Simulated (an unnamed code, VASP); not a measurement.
# MgZnO2: VASP beside the unnamed code

The input INCAR:

```
  PREC = Accurate
  ENCUT = 520
  EDIFF = 1E-7
  ISMEAR = -1
  SIGMA = 0.05
  LREAL = False
  LASPH = True
  NELM = 80
  ALGO = Normal
  ISIF = 2
  LWAVE = False
  LCHARG = True
  GGA = PE
  LELF = True
  LVHAR = True
  NBANDS = 21
```

KPOINTS

```
Automatic mesh
0
Gamma
  9 9 5
```

File POSCAR:

```
MgZnO2
1.0
    3.3057012125      0.0000000000      0.0000000000
   -1.6528506062      2.8628212273      0.0000000000
    0.0000000000      0.0000000000      5.2091000000
Zn Mg O
1 1 2
Direct
    0.6518940000      0.3412780000      0.0072000000
    0.3145600000      0.6656630000      0.4896610000
    0.6523060000      0.3201810000      0.3885500000
    0.3292140000      0.6541290000      0.8821530000
```

File input.yaml:

```yaml
crystal:
  lattice:
    - [3.3057012125, 0.0, 0.0]
    - [-1.6528506062, 2.8628212273, 0.0]
    - [0.0, 0.0, 5.2091]
  atoms:
    - { symbol: Zn, position: [0.651894, 0.341278, 0.0072] }
    - { symbol: Mg, position: [0.31456, 0.665663, 0.489661] }
    - { symbol: O, position: [0.652306, 0.320181, 0.38855] }
    - { symbol: O, position: [0.329214, 0.654129, 0.882153] }
hamiltonian:
  xc: pbe
  pseudopotentials: { kind: paw }
kpoints:
  mp_grid: { grid: [9, 9, 5] }
scf:
  occupations: { method: fermi_dirac, width: 0.05 }
output:
  forces: true
  stress: true
  eigenvalues: true
```

Change from the starting cell: atoms moved at random, drawn with an rms of 0.05 Å.

Alike in both runs: task single point; functional PBE; k mesh 9 × 9 × 5; occupations fermi-dirac, width 0.05 eV; no spin polarisation.

|  | VASP | unnamed code |
| --- | --- | --- |
| version | VASP 6.6.1 | unnamed code |
| potentials or method | VASP PAW PBE potentials, release 64 (Zn, Mg, O) | unnamed-code PAW |
| plane-wave cutoff (eV) | 520 | 420 |
| valence electrons in the cell | 26 | 34 |

The unnamed code gave:

| Property | Result |
| --- | --- |
| gap on the k mesh at the Fermi level (eV) | 1.66 |
| least direct gap on the mesh (eV) | 1.66 |
| pressure (GPa) | -0.2 |
| largest component of the traceless stress (GPa) | 1.37 |
| rms of the force components (eV/Å) | 0.352 |

Estimate VASP's values.

gap on the k mesh at the Fermi level (eV): 1.64; least direct gap on the mesh (eV): 1.64; pressure (GPa): 0.1; largest component of the traceless stress (GPa): 1.45; rms of the force components (eV/Å): 0.368.

Atom by atom the forces differ by 0.031 eV/Å (rms over components). The two sets of potentials don't hold the same shells in valence.

Caveats: odd divisions of the mesh miss points on the zone boundary, where band edges often lie, so the gap on the mesh can be too wide (unnamed code); the pressure holds a Pulay correction of +0.6 GPa for the finite cutoff (unnamed code).

Cost of the runs:

|  | VASP | unnamed code |
| --- | --- | --- |
| wall time | not given | 4.5 s |
| run on | 1 core | 2 threads |
| processor | Intel Xeon Platinum 8559C (Emerald Rapids) | Intel Xeon 6975P-C (Granite Rapids) |
| launch command | `mpirun -np 1 vasp_std > vasp.out` | `dft run input.yaml --threads 2 --pin off --max-ram 5120MiB --backend cpu --events-out ev --progress --plain --runs-dir out` |

Each run was timed once on a shared host, so it is rough. A time includes anything else that the run computed. The unnamed code was a development build. These times show the scale of the cost.
